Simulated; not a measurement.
A (101) slab of TaSi₂ (P6_222 (No. 180)), 24 planes, outer planes Si (top) and Si (bottom), with 36 atoms (Ta12Si24) in a surface cell of A = 36.871 Å², as cut from the bulk:

```yaml
crystal:
  lattice:
    - [4.76086, 0.00000, 0.00000]
    - [-2.38043, 7.74452, 0.00000]
    - [0.00000, 0.00000, 28.35314]
  atoms:
    - { symbol: Si, position: [0.53686, 0.07372, 0.26452] }
    - { symbol: Si, position: [0.96290, 0.44800, 0.28230] }
    - { symbol: Ta, position: [0.14171, 0.78343, 0.28322] }
    - { symbol: Ta, position: [0.08200, 0.16400, 0.30373] }
    - { symbol: Ta, position: [0.52229, 0.54457, 0.32425] }
    - { symbol: Si, position: [0.67890, 0.88000, 0.32516] }
    - { symbol: Si, position: [0.62714, 0.25428, 0.34294] }
    - { symbol: Si, position: [0.24624, 0.97028, 0.36437] }
    - { symbol: Si, position: [0.08167, 0.64114, 0.36619] }
    - { symbol: Si, position: [0.17857, 0.35715, 0.38762] }
    - { symbol: Si, position: [0.60461, 0.73143, 0.40540] }
    - { symbol: Ta, position: [0.78343, 0.06686, 0.40631] }
    - { symbol: Ta, position: [0.72371, 0.44743, 0.42683] }
    - { symbol: Ta, position: [0.16400, 0.82800, 0.44734] }
    - { symbol: Si, position: [0.32062, 0.16343, 0.44825] }
    - { symbol: Si, position: [0.26885, 0.53771, 0.46604] }
    - { symbol: Si, position: [0.88795, 0.25371, 0.48746] }
    - { symbol: Si, position: [0.72338, 0.92457, 0.48929] }
    - { symbol: Si, position: [0.82029, 0.64057, 0.51071] }
    - { symbol: Si, position: [0.24633, 0.01485, 0.52850] }
    - { symbol: Ta, position: [0.42514, 0.35028, 0.52941] }
    - { symbol: Ta, position: [0.36543, 0.73086, 0.54992] }
    - { symbol: Ta, position: [0.80571, 0.11143, 0.57044] }
    - { symbol: Si, position: [0.96233, 0.44686, 0.57135] }
    - { symbol: Si, position: [0.91057, 0.82114, 0.58913] }
    - { symbol: Si, position: [0.52967, 0.53714, 0.61056] }
    - { symbol: Si, position: [0.36510, 0.20800, 0.61238] }
    - { symbol: Si, position: [0.46200, 0.92400, 0.63381] }
    - { symbol: Si, position: [0.88804, 0.29828, 0.65159] }
    - { symbol: Ta, position: [0.06686, 0.63371, 0.65250] }
    - { symbol: Ta, position: [0.00714, 0.01428, 0.67302] }
    - { symbol: Ta, position: [0.44743, 0.39485, 0.69354] }
    - { symbol: Si, position: [0.60404, 0.73028, 0.69445] }
    - { symbol: Si, position: [0.55228, 0.10456, 0.71223] }
    - { symbol: Si, position: [0.17138, 0.82057, 0.73366] }
    - { symbol: Si, position: [0.00681, 0.49143, 0.73548] }
```

All numbers below come from DFT PBEsol, scalar-relativistic, plane waves, PAW. Settings: cutoff 420 eV, Γ-centred mesh 8×5×1 on the computed 36-atom cell, Gaussian smearing of 0.10 eV; no spin polarisation. The cell repeats along c with a dipole correction in the vacuum.

Against the same 36 atoms in the bulk, the slab as cut lies 11.586 eV higher and the relaxed slab 10.897 eV higher.

Q: Work out the surface energy before and after relaxation.

A: The slab has two faces, so γ = (E_slab − N·E_bulk)/(2A), the mean of both. As cut: 11.586/(2 × 36.871) = 0.1571 eV/Å², and 1 eV/Å² = 16.02 J/m², so γ = 2.52 J/m². Relaxed: 10.897/(2 × 36.871) = 0.1478 eV/Å² = 2.37 J/m². Relaxation recovers 6 % of the cost of cutting.

Q: What is the ideal work of this cut, per area?

A: Griffith's ideal work is 2γ: 5.03 J/m² if the new faces stay rigid, 4.73 J/m² if they relax. Other cuts parallel to this plane can cost less. One thickness was run, 24 planes, so γ can still shift with it.

Wall times, where recorded: PBEsol single point (2 runs, 9 to 36 atoms), 39 s to 4.7 min each on 4 threads; PBEsol cell relaxation (9 atoms), 5.8 min on one thread; PBEsol relaxation (36 atoms), 32 min on 4 threads. They ran on Intel Xeon at 2.5 GHz (Skylake/Cascade Lake). Launch command of the longest: `dft run input.yaml --threads 4 --pin off --max-ram 10240MiB --backend cpu --events-out ev --progress --plain --runs-dir out`. The times give a sense of scale, and aren't a controlled comparison. The hosts were shared, so the times are rough. The program was a development build.
